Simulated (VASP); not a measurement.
# HfB (Fm-3m) in VASP: further runs

Runs on HfB. Level: PBE. Tasks: single point.

Everything below comes from runs of VASP 6.6.1. Logs are shortened: lines on timing, memory, paths and dates and some standing lists are left out, and cuts for length are marked.

## 1. The crystal as given

Symmetry: Fm-3m, No. 225, cubic system. The conventional cell has a = 4.620 Å, b = 4.620 Å, c = 4.620 Å, α = 90.00°, β = 90.00°, γ = 90.00°. Hf (site symmetry m-3m) has 6 B at 2.31 Å as nearest neighbours. Around B (site symmetry m-3m) lie 6 Hf at 2.31 Å.

## 2. Single point, PBE

INCAR

```
SYSTEM = HfB
  PREC = Normal
  ENCUT = 460
  EDIFF = 1E-7
  ISMEAR = 0
  SIGMA = 0.2
  LREAL = .FALSE.
  LASPH = .TRUE.
  NELM = 100
  ALGO = Normal
  ISIF = 2
  LWAVE = .FALSE.
  LCHARG = .FALSE.
  GGA = PE
  ADDGRID = .FALSE.
```

KPOINTS

```
Automatic mesh
0
G
  11 11 11
  0 0 0
```

POSCAR

```
HfB
1.0
    0.0000000000      2.3100000000      2.3100000000
    2.3100000000      0.0000000000      2.3100000000
    2.3100000000      2.3100000000      0.0000000000
Hf B
1 1
Direct
    0.5000000000      0.5000000000      0.5000000000
    0.0000000000      0.0000000000      0.0000000000
```

Potentials or basis: VASP PAW PBE potentials, release 64 (Hf_pv, B_s).

Started as:

```sh
> cat potpaw_PBE.64/Hf_pv/POTCAR potpaw_PBE.64/B_s/POTCAR > POTCAR
> mpirun -np 1 vasp_std > vasp.out
```

OUTCAR:

```text
SYSTEM = HfB
   PREC = Normal
   ENCUT = 460
   EDIFF = 1E-7
   ISMEAR = 0
   LREAL = .FALSE.
   LASPH = .TRUE.
   NELM = 100
   ISIF = 2
   GGA = PE

 Found     56 irreducible k-points:

 Following reciprocal coordinates:
            Coordinates               Weight
  0.000000  0.000000  0.000000      1.000000
  0.090909  0.000000  0.000000      8.000000
  0.181818  0.000000  0.000000      8.000000
  0.272727  0.000000  0.000000      8.000000
  0.363636  0.000000  0.000000      8.000000
  0.454545  0.000000  0.000000      8.000000
   k-points           NKPTS =     56   k-points in BZ     NKDIM =     56   number of bands    NBANDS=     10
   number of dos      NEDOS =    301   number of ions     NIONS =      2
   total plane-waves  NPLWV =   5832
   dimension x,y,z NGX =    18 NGY =   18 NGZ =   18
   dimension x,y,z NGXF=    36 NGYF=   36 NGZF=   36
   ions per type =               1   1
   NGX,Y,Z   is equivalent  to a cutoff of   9.16,  9.16,  9.16 a.u.
   NGXF,Y,Z  is equivalent  to a cutoff of  18.32, 18.32, 18.32 a.u.
 SYSTEM =  HfB
   PREC   = normal    normal or accurate (medium, high low for compatibility)
   ISTART =      0    job   : 0-new  1-cont  2-samecut
   ICHARG =      2    charge: 1-file 2-atom 10-const
   ISPIN  =      1    spin polarized calculation?
   LNONCOLLINEAR =      F non collinear calculations
   LSORBIT =      F    spin-orbit coupling
   LASPH  =      T    aspherical Exc in radial PAW
   ENCUT  =  460.0 eV  33.81 Ry    5.81 a.u.   5.71  5.71  5.71*2*pi/ulx,y,z
   NELM   =    100;   NELMIN=  2; NELMDL= -5     # of ELM steps
   EDIFF  = 0.1E-06   stopping-criterion for ELM
   LREAL  =      F    real-space projection
   EDIFFG = 0.1E-05   stopping-criterion for IOM
   NSW    =      0    number of steps for IOM
   IBRION =     -1    ionic relax: 0-MD 1-quasi-New 2-CG
   NFREE  =      0    steps in history (QN), initial steepest desc. (CG)
   ISIF   =      2    stress and relaxation
   ISYM   =      2    0-nonsym 1-usesym 2-fastsym
   POTIM  = 0.5000    time-step for ionic-motion
   TEBEG  =    0.0;   TEEND  =   0.0 temperature during run
   PSTRESS=    0.0 pullay stress
   NELECT =      13.0000    total number of electrons
   NUPDOWN=      -1.0000    fix difference up-down
   EMIN   =  10.00;   EMAX   =-10.00  energy-range for DOS
   EFERMI =   0.00;   METHOD = LEGACY
   ISMEAR =     0;   SIGMA  =   0.20  broadening in eV -4-tet -1-fermi 0-gaus
   EFERMI_NEDOS =   21; number of points for ismear=-14 and -15
   IALGO  =     38    algorithm
   IMIX   =      4    mixing-type and parameters
     AMIX     =   0.40;   BMIX     =  1.00
     AMIX_MAG =   1.60;   BMIX_MAG =  1.00
  volume/ion in A,a.u.               =      12.33        83.18
  Fermi-wavevector in a.u.,A,eV,Ry     =   1.322617  2.499383 23.800871  1.749315
  Thomas-Fermi vector in A             =   2.452285
   LORBIT       =      0    0 simple, 1 ext, 2 COOP (PROOUT), +10 PAW based schemes
   GGA     = PE    functional components
   LHFCALC =     F    Hartree Fock is set to
   AEXX    =    0.0000 exact exchange contribution
   IVDW    =     0    specifies the selected vdW correction
   LEPSILON=     F    determine dielectric tensor
   LRPA    =     F    only Hartree local field effects (RPA)
 non-spin polarized calculation
 Gauss-broadening in eV      SIGMA  =   0.20
  energy-cutoff  :      460.00
  volume of cell :       24.65
 maximum number of plane-waves:       564
   NGX = 11   NGY = 11   NGZ = 11

 number of electron      12.9999995 magnetization

 Free energy of the ion-electron system (eV)
  ---------------------------------------------------
  ext. energy  EPLUGINS =         0.00000000
  ---------------------------------------------------
  free energy    TOTEN  =       -17.15756015 eV

  energy without entropy =      -17.13500096  energy(sigma->0) =      -17.14628056

 E-fermi :   5.7695     XC(G=0): -12.2675

 val. band max:        5.7663691433   @ k =   0.2727   0.1818   0.0000
 cond. band min:       5.7763647218   @ k =   0.1818   0.0000   0.0000
 fundamental gap:      0.0099955785
 Fermi energy:         5.7695283231

 k-point     1 :       0.0000    0.0000    0.0000
  band No.  band energies     occupation
      1     -22.5687      2.00000
      2     -22.5687      2.00000
      3     -22.5687      2.00000
      4      -3.8448      2.00000
      5       7.9325      0.00000
      6       7.9325      0.00000
      7       7.9325      0.00000
      8       9.6862      0.00000
      9       9.6862      0.00000
     10       9.6862      0.00000

 k-point     2 :       0.0909    0.0000    0.0000
  band No.  band energies     occupation
      1     -22.6307      2.00000
      2     -22.5749      2.00000
      3     -22.5749      2.00000
      4      -3.6056      2.00000
      5       7.1476      0.00000
      6       7.6573      0.00000
      7       7.6573      0.00000
      8       8.6704      0.00000
      9       8.6704      0.00000
     10      10.0918      0.00000

 k-point     3 :       0.1818    0.0000    0.0000
  band No.  band energies     occupation
      1     -22.7935      2.00000
      2     -22.5916      2.00000
      3     -22.5916      2.00000
      4      -2.9289      2.00000
      5       5.7764      0.96144
      6       6.4970      0.00000
      7       6.4970      0.00000
      8       9.0835      0.00000
      9       9.0835      0.00000
     10      10.5626      0.00000

 k-point     4 :       0.2727    0.0000    0.0000
  band No.  band energies     occupation
      1     -22.9990      2.00000
      2     -22.6135      2.00000
      3     -22.6135      2.00000
      4      -1.9255      2.00000
      5       4.3927      2.00000
      6       5.4680      1.96701
      7       5.4680      1.96701
      8      10.0324      0.00000
      9      10.0324      0.00000
     10      11.0161      0.00000

 k-point     5 :       0.3636    0.0000    0.0000
  band No.  band energies     occupation
      1     -23.1808      2.00000
      2     -22.6333      2.00000
      3     -22.6333      2.00000
      4      -0.7488      2.00000
      5       3.1098      2.00000
      6       4.7603      2.00000
      7       4.7603      2.00000
      8      11.1894      0.00000
      9      11.1894      0.00000
     10      11.7255      0.00000

 k-point     6 :       0.4545    0.0000    0.0000
  band No.  band energies     occupation
      1     -23.2860      2.00000
      2     -22.6450      2.00000
      3     -22.6450      2.00000
      4       0.4021      2.00000
      5       1.9692      2.00000
      6       4.4021      2.00000
      7       4.4021      2.00000
      8      12.1223      0.00000
      9      12.1223      0.00000
     10      12.8533      0.00000

 [... further k-points ...]

------------------------ aborting loop because EDIFF is reached ----------------------------------------

  FORCE on cell =-STRESS in cart. coord.  units (eV):
  Direction    XX          YY          ZZ          XY          YZ          ZX
  --------------------------------------------------------------------------------------
  -------------------------------------------------------------------------------------
  Total        4.7233881      4.7233881      4.7233881      0.0000000      0.0000000      0.0000000
  in kB      306.9716537    306.9716537    306.9716537      0.0000000      0.0000000      0.0000000
  external PRESSURE =     306.9716537 kB  Pullay stress =       0.0000000 kB

 VOLUME and BASIS-vectors are now :
 -----------------------------------------------------------------------------
  energy-cutoff  :      460.00
  volume of cell :       24.65
      direct lattice vectors                 reciprocal lattice vectors
     0.000000000  2.310000000  2.310000000    -0.216450216  0.216450216  0.216450216
     2.310000000  0.000000000  2.310000000     0.216450216 -0.216450216  0.216450216
     2.310000000  2.310000000  0.000000000     0.216450216  0.216450216 -0.216450216

 POSITION                                       TOTAL-FORCE (eV/Angst)
 -----------------------------------------------------------------------------------
      2.31000      2.31000      2.31000         0.000000      0.000000      0.000000
      0.00000      0.00000      0.00000         0.000000      0.000000      0.000000
 -----------------------------------------------------------------------------------
    total drift:                               -0.000000     -0.000000     -0.000000

  FREE ENERGIE OF THE ION-ELECTRON SYSTEM (eV)
  ---------------------------------------------------
  free  energy   TOTEN  =       -17.1575601484 eV

  energy  without entropy=      -17.1350009617  energy(sigma->0) =      -17.14628056
```

Run time: 4.1 s. Hardware: 1 thread of Intel Xeon 6975P-C (Granite Rapids), shared host; peak memory 0.12 GiB.

The run converged, but some of its settings lie outside the range that counts as converged, so its numbers aren't taken as properties of the crystal.

Results:

```yaml
Free_energy: -17.1576 eV
Pressure: 30.7 GPa
Band_gap_on_the_k_mesh: none (metal or under the smearing width)
```

Caveat: the pressure on the cell as given is tens of GPa.

## 3. Single point, PBE

INCAR is that of step 2.

KPOINTS is that of step 2.

POSCAR

```
HfB
1.0
    0.0000000000      2.3100000000      2.3100000000
    2.3100000000      0.0000000000      2.3100000000
    2.3100000000      2.3100000000      0.0000000000
Hf B
1 1
Direct
    0.5151560000      0.4972490000      0.5170180000
   -0.0078840000     -0.0130770000      0.0248910000
```

Potentials or basis: VASP PAW PBE potentials, release 64 (Hf_pv, B_s).

Started as:

```sh
> cat potpaw_PBE.64/Hf_pv/POTCAR potpaw_PBE.64/B_s/POTCAR > POTCAR
> mpirun -np 1 vasp_std > vasp.out
```

OUTCAR:

```text
SYSTEM = HfB
   PREC = Normal
   ENCUT = 460
   EDIFF = 1E-7
   ISMEAR = 0
   LREAL = .FALSE.
   LASPH = .TRUE.
   NELM = 100
   ISIF = 2
   GGA = PE

 Found    666 irreducible k-points:

 Following reciprocal coordinates:
            Coordinates               Weight
  0.000000  0.000000  0.000000      1.000000
  0.090909  0.000000  0.000000      2.000000
  0.000000  0.090909  0.000000      2.000000
  0.000000  0.000000  0.090909      2.000000
  0.090909  0.090909  0.090909      2.000000
  0.181818  0.000000  0.000000      2.000000
   k-points           NKPTS =    666   k-points in BZ     NKDIM =    666   number of bands    NBANDS=     10
   number of dos      NEDOS =    301   number of ions     NIONS =      2
   total plane-waves  NPLWV =   5832
   dimension x,y,z NGX =    18 NGY =   18 NGZ =   18
   dimension x,y,z NGXF=    36 NGYF=   36 NGZF=   36
   ions per type =               1   1
   NGX,Y,Z   is equivalent  to a cutoff of   9.16,  9.16,  9.16 a.u.
   NGXF,Y,Z  is equivalent  to a cutoff of  18.32, 18.32, 18.32 a.u.
 SYSTEM =  HfB
   PREC   = normal    normal or accurate (medium, high low for compatibility)
   ISTART =      0    job   : 0-new  1-cont  2-samecut
   ICHARG =      2    charge: 1-file 2-atom 10-const
   ISPIN  =      1    spin polarized calculation?
   LNONCOLLINEAR =      F non collinear calculations
   LSORBIT =      F    spin-orbit coupling
   LASPH  =      T    aspherical Exc in radial PAW
   ENCUT  =  460.0 eV  33.81 Ry    5.81 a.u.   5.71  5.71  5.71*2*pi/ulx,y,z
   NELM   =    100;   NELMIN=  2; NELMDL= -5     # of ELM steps
   EDIFF  = 0.1E-06   stopping-criterion for ELM
   LREAL  =      F    real-space projection
   EDIFFG = 0.1E-05   stopping-criterion for IOM
   NSW    =      0    number of steps for IOM
   IBRION =     -1    ionic relax: 0-MD 1-quasi-New 2-CG
   NFREE  =      0    steps in history (QN), initial steepest desc. (CG)
   ISIF   =      2    stress and relaxation
   ISYM   =      2    0-nonsym 1-usesym 2-fastsym
   POTIM  = 0.5000    time-step for ionic-motion
   TEBEG  =    0.0;   TEEND  =   0.0 temperature during run
   PSTRESS=    0.0 pullay stress
   NELECT =      13.0000    total number of electrons
   NUPDOWN=      -1.0000    fix difference up-down
   EMIN   =  10.00;   EMAX   =-10.00  energy-range for DOS
   EFERMI =   0.00;   METHOD = LEGACY
   ISMEAR =     0;   SIGMA  =   0.20  broadening in eV -4-tet -1-fermi 0-gaus
   EFERMI_NEDOS =   21; number of points for ismear=-14 and -15
   IALGO  =     38    algorithm
   IMIX   =      4    mixing-type and parameters
     AMIX     =   0.40;   BMIX     =  1.00
     AMIX_MAG =   1.60;   BMIX_MAG =  1.00
  volume/ion in A,a.u.               =      12.33        83.18
  Fermi-wavevector in a.u.,A,eV,Ry     =   1.322617  2.499383 23.800871  1.749315
  Thomas-Fermi vector in A             =   2.452285
   LORBIT       =      0    0 simple, 1 ext, 2 COOP (PROOUT), +10 PAW based schemes
   GGA     = PE    functional components
   LHFCALC =     F    Hartree Fock is set to
   AEXX    =    0.0000 exact exchange contribution
   IVDW    =     0    specifies the selected vdW correction
   LEPSILON=     F    determine dielectric tensor
   LRPA    =     F    only Hartree local field effects (RPA)
 non-spin polarized calculation
 Gauss-broadening in eV      SIGMA  =   0.20
  energy-cutoff  :      460.00
  volume of cell :       24.65
 maximum number of plane-waves:       564
   NGX = 11   NGY = 11   NGZ = 11

 number of electron      12.9999998 magnetization

 Free energy of the ion-electron system (eV)
  ---------------------------------------------------
  ext. energy  EPLUGINS =         0.00000000
  ---------------------------------------------------
  free energy    TOTEN  =       -17.11638721 eV

  energy without entropy =      -17.09414448  energy(sigma->0) =      -17.10526585

 E-fermi :   5.7660     XC(G=0): -12.2652

 val. band max:        5.7569850538   @ k =   0.0909  -0.2727  -0.0909
 cond. band min:       5.7726282767   @ k =   0.0000   0.0909   0.1818
 fundamental gap:      0.0156432229
 Fermi energy:         5.7660100225

 k-point     1 :       0.0000    0.0000    0.0000
  band No.  band energies     occupation
      1     -22.5763      2.00000
      2     -22.5701      2.00000
      3     -22.5686      2.00000
      4      -3.8402      2.00000
      5       7.7810      0.00000
      6       7.7940      0.00000
      7       7.9320      0.00000
      8       9.1562      0.00000
      9       9.6588      0.00000
     10       9.8547      0.00000
[... 53 lines left out ...]
 k-point     6 :       0.1818    0.0000    0.0000
  band No.  band energies     occupation
      1     -22.7963      2.00000
      2     -22.5974      2.00000
      3     -22.5922      2.00000
      4      -2.9250      2.00000
      5       5.7072      1.32236
      6       6.4660      0.00000
      7       6.5152      0.00000
      8       9.0570      0.00000
      9       9.0997      0.00000
     10      10.5699      0.00000

 [... further k-points ...]

------------------------ aborting loop because EDIFF is reached ----------------------------------------

  FORCE on cell =-STRESS in cart. coord.  units (eV):
  Direction    XX          YY          ZZ          XY          YZ          ZX
  --------------------------------------------------------------------------------------
  -------------------------------------------------------------------------------------
  Total        4.6756106      4.7383304      4.9868171     -0.0042442     -0.0575750     -0.0093289
  in kB      303.8666107    307.9427510    324.0918330     -0.2758316     -3.7417857     -0.6062846
  external PRESSURE =     311.9670649 kB  Pullay stress =       0.0000000 kB

 VOLUME and BASIS-vectors are now :
 -----------------------------------------------------------------------------
  energy-cutoff  :      460.00
  volume of cell :       24.65
      direct lattice vectors                 reciprocal lattice vectors
     0.000000000  2.310000000  2.310000000    -0.216450216  0.216450216  0.216450216
     2.310000000  0.000000000  2.310000000     0.216450216 -0.216450216  0.216450216
     2.310000000  2.310000000  0.000000000     0.216450216  0.216450216 -0.216450216

 POSITION                                       TOTAL-FORCE (eV/Angst)
 -----------------------------------------------------------------------------------
      2.34296      2.38432      2.33866        -0.063661     -0.395660     -0.889564
      2.33729      2.34929      4.57158         0.063661      0.395660      0.889564
 -----------------------------------------------------------------------------------
    total drift:                               -0.000059     -0.000183     -0.000044

  FREE ENERGIE OF THE ION-ELECTRON SYSTEM (eV)
  ---------------------------------------------------
  free  energy   TOTEN  =       -17.1163872066 eV

  energy  without entropy=      -17.0941444844  energy(sigma->0) =      -17.10526585
```

It took 34 s on 1 thread of Intel Xeon 6975P-C (Granite Rapids), shared host; peak memory 0.26 GiB.

These settings aren't checked as converged: the numbers below hold their error.

Results:

- Free energy: -17.1164 eV
- Pressure: 31.2 GPa
- Largest force: 0.976 eV/Å
- Band gap on the k mesh: none (metal or under the smearing width)

## 4. Single point, PBE

Changes to INCAR since step 3:

```diff
@@ -1,3 +1,3 @@
 SYSTEM = HfB
-  PREC = Normal
+  PREC = Accurate
   ENCUT = 460
@@ -6,3 +6,3 @@
   SIGMA = 0.2
-  LREAL = .FALSE.
+  LREAL = Auto
   LASPH = .TRUE.
```

KPOINTS is that of step 3.

POSCAR

```
HfB
1.0
    0.0000000000      2.3100000000      2.3100000000
    2.3100000000      0.0000000000      2.3100000000
    2.3100000000      2.3100000000      0.0000000000
Hf B
1 1
Direct
    0.5000000000      0.5000000000      0.5000000000
    0.0000000000      0.0000000000      0.0000000000
```

Started as:

```sh
> cat potpaw_PBE.64/Hf_pv/POTCAR potpaw_PBE.64/B_s/POTCAR > POTCAR
> mpirun -np 1 vasp_std > vasp.out
```

Run time: 11 s. Hardware: 1 thread of Intel Xeon 6975P-C (Granite Rapids), shared host; peak memory 0.14 GiB.

The run converged, but some of its settings lie outside the range that counts as converged, so its numbers aren't taken as properties of the crystal.

Results:

```yaml
Free_energy: -17.1581 eV
Pressure: 30.7 GPa
Band_gap_on_the_k_mesh: none (metal or under the smearing width)
```

Caveat: the pressure on the cell as given is tens of GPa.

## 5. For comparison

An earlier run on the cell as given: functional PBE; potentials or basis VASP PAW PBE potentials, release 64 (Hf_pv, B); cutoff 520 eV; k mesh 10 × 10 × 10; occupations fermi-dirac, width 0.05 eV; no spin polarisation.

- Pressure: 30.5 GPa
- Band gap on the k mesh: none (metal or under the smearing width)
